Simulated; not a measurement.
The system is PbO (Litharge).

```
Pb O
1.0
     3.99000    0.00000    0.00000
     0.00000    3.99000    0.00000
     0.00000    0.00000    5.01000
Pb O
2 2
Direct
  0.50000 0.00000 0.76000
  0.00000 0.50000 0.24000
  0.50000 0.50000 0.00000
  0.00000 0.00000 0.00000
```

Below is the output of the program for this cell. Logs are shortened: lines on timing, memory, paths and dates and some standing lists are left out, and cuts for length are marked.

```text
Warning: RAYON_NUM_THREADS=2 ignored (pool sized by the plan → 2); use --threads N
scf.n_extra_bands = 10 over 20 filled bands (N_el = 40.0): the run solves 30 bands
Engine: dft, x86_64-unknown-linux-gnu
Pseudopotentials: kind: paw
Pseudopotential: Pb, paw, valence charge 14, recommended cutoff 420 eV (normal), Pb.paw
Pseudopotential: O, paw, valence charge 6, recommended cutoff 420 eV (normal), O.paw
Functional definition: BLYP
  parameter beta = 0.0042
  parameter a = 0.04918
  parameter b = 0.132
  parameter c = 0.2533
  parameter d = 0.349
  exchange = b88_x(beta = beta)
  correlation = lyp_c(a = a, b = b, c = c, d = d)
Crystal: 4 atoms, lattice volume = 79.760 Å³
Basis set: ecut = 420 eV, 1569 PW (Γ), exchange–correlation on 54×54×72 points (8 copies of the dense FFT grid, shifted against one another)
Bands: 30, of which v1, the nominal top of the filled ones, is band 20 counted from 1 (19 counted from 0)
Symmetry: 16 space group operations
Space group: P4/nmm (ITA 129), of the structure as read, at distance tolerance 4.3e-5 Å
k-points: 40 of 294
Non-local potential: Pb, projectors of the file, l = 0: 2, l = 1: 2, l = 2: 2, l = 3: 2
Non-local potential: O, projectors of the file, l = 0: 2, l = 1: 2, l = 2: 1
PAW form: soft (Blöchl's): semilocal exchange-correlation on the pseudo side does not see the compensation charge
PAW frozen core: Pb, regenerated for the run's functional, and the local potential with it (the file was generated under x = pbe(κ = 0.804, μ = 0.2195149727645171), c = pbe(β = 0.06672455060314922))
PAW frozen core: O, regenerated for the run's functional, and the local potential with it (the file was generated under x = pbe(κ = 0.804, μ = 0.2195149727645171), c = pbe(β = 0.06672455060314922))
PAW one-centre angular grid: Pb, 590 points (default); XC on 64 Gauss nodes
PAW one-centre angular grid: O, 110 points (default); XC on 64 Gauss nodes
Initial density: superposition of atomic densities (neutral atoms: chi_scale 0, normalization atom), corrected by the library's trained network
Initial wavefunctions: pseudopotential atomic-orbital guess
Functional: x = b88, c = lyp
SCF iter   1: F=—  HF=-25007.658007 eV  |F-HF|=—  |Δ(HF+E_count)|=         —  Δρ=1.72e-2  dr2=1.95e-1  ethr=1.77e-3  ⟨swp⟩=7.1  Hψ=5971  notcnv=0  defer=34
preconditioner: auto → Resta (q_TF=auto, 2.432 Å⁻¹)  ε∞=3.0  [insulator: Δε(μ)=1.667 eV  Ē_g=18.709 eV  σ=0.050 eV  W_gap=1.00  n_scr=18 (ndim 8)  ℏωp=26.3 eV  f_vac=0.035  D(μ)=0.00/eV (n_scr^D=0)  ε∞_Penn≈3.0]
SCF iter   2: F=—  HF=-25007.625936 eV  |F-HF|=—  |Δ(HF+E_count)|=   3.21e-2  Δρ=8.14e-3  dr2=5.27e-2  ethr=4.89e-4  ⟨swp⟩=2.6  Hψ=2082  notcnv=0  defer=119
SCF iter   3: F=—  HF=-25007.615994 eV  |F-HF|=—  |Δ(HF+E_count)|=   9.94e-3  Δρ=1.60e-3  dr2=1.35e-3  ethr=1.32e-4  ⟨swp⟩=2.0  Hψ=1561  notcnv=0  defer=119
SCF iter   4: F=—  HF=-25007.616025 eV  |F-HF|=—  |Δ(HF+E_count)|=   3.04e-5  Δρ=3.22e-4  dr2=8.61e-5  ethr=3.39e-6  ⟨swp⟩=3.0  Hψ=1941  notcnv=0  defer=119
SCF iter   5: F=—  HF=-25007.616035 eV  |F-HF|=—  |Δ(HF+E_count)|=   1.02e-5  Δρ=5.80e-5  dr2=3.66e-6  ethr=2.15e-7  ⟨swp⟩=2.0  Hψ=1388  notcnv=0  defer=119
SCF iter   6: F=—  HF=-25007.616037 eV  |F-HF|=—  |Δ(HF+E_count)|=   2.45e-6  Δρ=1.49e-5  dr2=2.23e-7  ethr=9.16e-9  ⟨swp⟩=3.0  Hψ=1813  notcnv=0  defer=119
SCF iter   7: F=-25007.616037 eV  HF=-25007.616037 eV  |F-HF|=6.86e-9  |Δ(HF+E_count)|=   2.18e-7  Δρ=2.67e-6  dr2=5.01e-9  ethr=2.50e-10  ⟨swp⟩=15.8  Hψ=9646  notcnv=0
SCF 1 converged in 7 iterations: F = -25007.616037 eV  dr2 = 5.01e-9
  greatest PAW one-centre occupation: 0.984 electrons in one spin orbital (limit 2), on the Pb atom at site 1 (counted from 0), in its partial waves of l = 2
NSCF: frozen V_eff on 129 k-points
SCF converged after 7 iterations
Free energy (F): -25007.616037 eV
Harris-Foulkes:  -25007.616037 eV  (|F-HF|=6.86e-9)
Internal energy: -25007.616037 eV  (E = F + TS)
E sigma→0 (E₀):  -25007.616037 eV
Entropy (-TS):   -0.000000 eV (-0.000 meV/atom)
Fermi energy:    9.551690 eV
--- Per-component energies (eV) ---
  E_band       = -90.086270
  E_kinetic    = 930.135617
  E_local      = -3096.892168  (includes V_loc(G=0)·N_el)
  E_nonlocal   = 794.989883
  E_hartree    = 1232.515053
  E_xc         = -582.995044
  E_vxc        = -445.339173  (∫ρ·V_xc dr)
  E_paw        = -21194.781114  (= ΣΔE_a)
  E_vpaw       = -738.017302  (= ΣTr[D̂ρ^β])
  E_aug_tail   = 0.004946  (compensation charges beyond the density's cutoff)
  E_ewald      = -3090.369968
  E_core_change = -0.223243  (= ΣΔE_core)
  E_smearing   = -0.000000  (= −TS)
  E_closure    = 0.000000  (closes the sum)
  Σ components = -25007.616037   (vs F -25007.616037, Δ=0.00e0)
--- Forces (eV/Å), atoms counted from 1 ---
  atom   1  Pb     0.00000000     0.00000000    -0.24689682
  atom   2  Pb     0.00000000     0.00000000     0.24689682
  atom   3  O      0.00000000     0.00000000     0.00000000
  atom   4  O      0.00000000     0.00000000     0.00000000
  max |Σ_I F_I| component: 1.39e-16 eV/Å
--- Stress (GPa, compression-positive) ---
        7.358448       0.000000       0.000000
        0.000000       7.358448       0.000000
        0.000000       0.000000       5.416959
  P = ⅓ Tr σ = 6.7113 GPa (67.113 kbar)
--- Band table (eV; the first three rows and the last of 40) ---
  k-point 0: bands = ["-9.3403", "-8.8719", "-7.1778", "-7.1778", "-7.1214", "-7.1044", "-7.0337", "-6.9622", "-6.9594", "-6.9594", "-6.9375", "-5.5953", "1.6613", "2.0406", "4.7233", "4.7233", "7.1889", "7.2652", "7.2652", "8.7829", "11.3063", "14.3277", "14.3277", "14.4402", "15.4155", "15.4155", "16.4714", "17.1420", "19.3046", "22.9619"]
  k-point 1: bands = ["-9.3339", "-8.8675", "-7.1666", "-7.1666", "-7.1132", "-7.1104", "-7.0279", "-6.9728", "-6.9728", "-6.9663", "-6.9435", "-5.5916", "0.9540", "2.9145", "4.7635", "4.7635", "7.1790", "7.2589", "7.2589", "8.6335", "11.1259", "13.6887", "13.6887", "14.1888", "16.1516", "16.1516", "16.5252", "17.3013", "20.4404", "23.0010"]
  k-point 2: bands = ["-9.3211", "-8.8587", "-7.1377", "-7.1377", "-7.1309", "-7.0851", "-7.0125", "-7.0062", "-7.0062", "-6.9776", "-6.9589", "-5.5842", "0.3790", "3.9002", "4.8476", "4.8476", "7.1603", "7.2440", "7.2440", "8.1930", "10.9509", "13.0031", "13.0031", "13.4817", "17.0436", "17.0436", "17.3626", "17.6637", "22.2874", "23.0784"]
  k-point 39: bands = ["-9.0287", "-9.0074", "-7.0798", "-7.0543", "-7.0337", "-7.0073", "-7.0042", "-6.9979", "-6.9864", "-6.9859", "-6.1433", "-6.0564", "0.7741", "0.9258", "4.7732", "5.1282", "6.6103", "6.8344", "7.6607", "7.8443", "12.3174", "12.4311", "13.0166", "13.8270", "14.5929", "15.2739", "19.9864", "20.0797", "23.0314", "23.4467"]
```

Question: Write the input and the command behind it.

Answer: Band structure with BLYP, no spin polarisation. The files as run (others can give the same):

input.yaml
```yaml
crystal:
  lattice:
    - [3.99, 0.0, 0.0]
    - [0.0, 3.99, 0.0]
    - [0.0, 0.0, 5.01]
  atoms:
    - { symbol: Pb, position: [0.5, 0.0, 0.76] }
    - { symbol: Pb, position: [0.0, 0.5, 0.24] }
    - { symbol: O, position: [0.5, 0.5, 0.0] }
    - { symbol: O, position: [0.0, 0.0, 0.0] }
hamiltonian:
  xc: blyp
  pseudopotentials: { kind: paw }
kpoints:
  mp_grid: { grid: [7, 7, 6] }
  band_path:
    path:
      - [[0.0, 0.0, 0.0], [0.0, 0.5, 0.0], [0.5, 0.5, 0.0], [0.0, 0.0, 0.0], [0.0, 0.0, 0.5], [0.0, 0.5, 0.5], [0.5, 0.5, 0.5], [0.0, 0.0, 0.5]]
      - [[0.0, 0.5, 0.0], [0.0, 0.5, 0.5]]
      - [[0.5, 0.5, 0.0], [0.5, 0.5, 0.5]]
    npoints: 14
scf:
  occupations: { method: fermi_dirac, width: 0.05 }
  n_extra_bands: 10
output:
  forces: true
  stress: true
  eigenvalues: true
  fatbands: false
  write_density: true
  write_potential: true
  elf: true
  volumetric_format: npy
```

Potentials or basis: built-in PAW.
Command:
```console
$ dft run input.yaml --threads 2 --pin off --max-ram 5632MiB --backend cpu --events-out ev --progress --plain --runs-dir out
```

Caveat: the k mesh misses the band edges, so the gap on the mesh is wider than the one along the path; the pressure holds a Pulay correction of +0.4 GPa for the finite cutoff; spin-orbit coupling is left out, which as a rule narrows the gap of such compounds by several tenths of an eV; the PAW data sets come from PBE, with cores solved anew for the run's functional, which leaves a small shift of forces and pressure.

Run time: the BLYP band structure behind this (4 atoms in its input) took 16 s of wall time on 2 threads of Intel Xeon at 2.5 GHz (Skylake/Cascade Lake), with a peak memory of 0.46 GiB. The host was shared, and the program was a development build.
